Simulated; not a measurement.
The system is AgO.

```
CELL_PARAMETERS angstrom
0.00000 2.40800 2.40800
2.40800 0.00000 2.40800
2.40800 2.40800 0.00000
ATOMIC_POSITIONS crystal
Ag 0.05994 0.95444 0.03390
O 0.74440 0.70172 0.85913
```

The cell isn't the ideal one: atoms moved at random, drawn with an rms of 0.15 Å.

```yaml
Program: an electronic-structure code
Task: relaxation of the atoms
Functional: PBE
Potentials_or_basis: PseudoDojo stringent (PBE files)
Cutoff: 1252 eV
Density_cutoff: 5007 eV
k_mesh: 7 × 7 × 7
Occupations: fermi-dirac, width 0.1 eV
Spin: no spin polarisation
```

At the start: volume 13.96 Å³/atom.

Task: Where does the relaxation end?

Result: Over 5 steps the energy falls by 72.3 meV/atom; space group F-43m (No. 216, to 0.05 Å).

Step by step:
| step | energy change (eV) | largest force (eV/Å) |
| --- | --- | --- |
| 1 | 0.0000 | 1.8157 |
| 2 | -0.0685 | 1.0316 |
| 3 | -0.1445 | 0.0228 |
| 4 | -0.1445 | 0.0226 |
| 5 | -0.1446 | 0.0005 |

Final structure:
```cif
data_structure
_symmetry_space_group_name_H-M 'P 1'
_symmetry_Int_Tables_number 1
_cell_length_a 3.4054
_cell_length_b 3.4054
_cell_length_c 3.4054
_cell_angle_alpha 60.000
_cell_angle_beta 60.000
_cell_angle_gamma 60.000
_cell_volume 27.93
loop_
_atom_site_label
_atom_site_type_symbol
_atom_site_fract_x
_atom_site_fract_y
_atom_site_fract_z
_atom_site_occupancy
Ag1 Ag 0.02718 0.95308 0.07151 1
O1 O 0.77716 0.70308 0.82152 1
```

Caveat: the thresholds are loose for stress.

Timing: the PBE relaxation behind this (2 atoms in its input) took 98 s of wall time on one thread of Arm Neoverse V2, with a peak memory of 0.57 GiB. Command: `dft run input.yaml --threads 1 --pin off --max-ram 2560MiB --backend cpu --events-out ev --progress --plain --runs-dir out`. The host was shared, so the time is rough. The program was a development build.
